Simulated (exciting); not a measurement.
Set up this calculation in exciting sodium, as the native input.

| Item | Value |
| --- | --- |
| Task | density of states |
| Functional | PBEsol |
| Potentials or basis | all-electron LAPW+lo, shipped species files, valence relativity iora* |
| rgkmax | 7.5 |
| k mesh | 8 × 8 × 8 |
| Occupations | gaussian, width 0.05 eV |
| Spin | no spin polarisation |
| outputlevel | normal |
| gmaxvr (cutoff of density and potential) | 14 1/bohr |
| lmaxapw (and lmaxmat) | 10 |
| lmaxvr | 8 |
| nempty | 10 |
| Valence relativity | iora* |
| epsengy | 1e-05 Ha |
| epspot | 1e-05 Ha |
| maxscl | 60 |
| Muffin-tin radii | Sn 2.3, S 1.9 bohr |

The system is SnS.

```
CELL_PARAMETERS angstrom
0.00000 2.86081 2.86081
2.86081 0.00000 2.86081
2.86081 2.86081 0.00000
ATOMIC_POSITIONS crystal
Sn 0.50000 0.50000 0.50000
S 0.00000 0.00000 0.00000
```

Measurements of this composition are mostly on another form, of space group No. 62.

The input as run:

input.xml

```xml
<input>
  <title>SnS</title>
  <structure speciespath="./" tshift="false">
    <crystal scale="1">
      <basevect>0.000000000000 5.406139847402 5.406139847402</basevect>
      <basevect>5.406139847402 0.000000000000 5.406139847402</basevect>
      <basevect>5.406139847402 5.406139847402 0.000000000000</basevect>
    </crystal>
    <species speciesfile="Sn.xml" rmt="2.3">
      <atom coord="0.500000000000 0.500000000000 0.500000000000"/>
    </species>
    <species speciesfile="S.xml" rmt="1.9">
      <atom coord="0.000000000000 0.000000000000 0.000000000000"/>
    </species>
  </structure>
  <groundstate do="fromscratch" ngridk="8 8 8" rgkmax="7.5" gmaxvr="14" lmaxapw="10" lmaxmat="10" lmaxvr="8" xctype="GGA_PBE_SOL" stype="Gaussian" swidth="0.00183747" nempty="10" ValenceRelativity="iora*" epsengy="1e-05" epspot="1e-05" maxscl="60" outputlevel="normal"/>
  <properties>
    <dos nwdos="300" winddos="-0.6 0.5" inttype="tetra" ngrdos="100" nsmdos="2" lmirep="true"/>
  </properties>
</input>
```

Potentials or basis: all-electron LAPW+lo, shipped species files, valence relativity iora*.

Run with:

```sh
$ OMP_NUM_THREADS=1 exciting_smp
```

Results of the run:

* Band gap on the k mesh: 0.71 eV, indirect (least direct gap 0.83 eV)
* All electrons inside the program's atomic spheres: Sn 47.31; S 13.50 (radii Sn 2.3, S 1.9 bohr)

Caveat: the tetrahedron DOS on this energy grid can lose part of the weight of narrow d or f bands; spin-orbit coupling is left out, which moves the levels of the heavy elements.

Wall time 65 s on 1 thread of Arm Neoverse V2, with other jobs on the host, peak memory 0.14 GiB.
